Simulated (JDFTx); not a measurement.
CsCdF3:

```
Cs Cd F
1.0
     4.48681    0.00000    0.00000
     0.00000    4.48681    0.00000
     0.00000    0.00000    4.48681
Cs Cd F
1 1 3
Direct
  0.00000 0.00000 0.00000
  0.50000 0.50000 0.50000
  0.50000 0.50000 0.00000
  0.50000 0.00000 0.50000
  0.00000 0.50000 0.50000
```

The cell is a database's computed one.

| Property | Result |
| --- | --- |
| Program | JDFTx 1.7.0 (patched build) |
| Task | relaxation of cell and atoms |
| Functional | LDA |
| Potentials or basis | PseudoDojo-SR-LDA-0.4.1-standard with smoothed tails |
| Cutoff | 1388 eV |
| Density cutoff | 11102 eV |
| k mesh | 3 × 3 × 3 |
| Occupations | fermi-dirac, width 0.05 eV |
| Spin | no spin polarisation |

At the start: pressure -4.6 GPa; volume 18.07 Å³/atom.

Where does the relaxation end?

Over 6 steps the energy falls by 19.8 meV/atom and the volume is 16.79 Å³/atom (-7.0 %); space group Pm-3m (No. 221, to 0.05 Å).

The path:
```
step  energy change (eV)  largest force (eV/Å)  pressure (GPa)  volume (Å³)
   1              0.0000                0.0000           -4.64        90.33
   2             -0.0292                0.0000           -3.99        89.24
   3             -0.0982                0.0000            0.54        83.38
   4             -0.0991                0.0000           -0.03        83.99
   5             -0.0992                0.0000            0.00        83.96
   6             -0.0992                0.0000            0.00        83.96
```

Final structure:
```cif
data_structure
_symmetry_space_group_name_H-M 'P 1'
_symmetry_Int_Tables_number 1
_cell_length_a 4.3788
_cell_length_b 4.3788
_cell_length_c 4.3788
_cell_angle_alpha 90.000
_cell_angle_beta 90.000
_cell_angle_gamma 90.000
_cell_volume 83.96
loop_
_atom_site_label
_atom_site_type_symbol
_atom_site_fract_x
_atom_site_fract_y
_atom_site_fract_z
_atom_site_occupancy
Cs1 Cs 0.00000 0.00000 0.00000 1
Cd1 Cd 0.50000 0.50000 0.50000 1
F1 F 0.50000 0.50000 0.00000 1
F2 F 0.50000 0.00000 0.50000 1
F3 F 0.00000 0.50000 0.50000 1
```

Caveat: the k mesh is coarse (spacing up to 0.47 Å⁻¹), so the values aren't converged; the plane waves are those of the starting cell, so after so large a change of volume the result is rough.

Run time: the LDA cell relaxation behind this (5 atoms in its input) needed 6.4 min on one thread of Arm Neoverse V1. Command: `jdftx -c 1 -i CsCdF3.in -o CsCdF3.out`. The host was shared, so the time is rough.
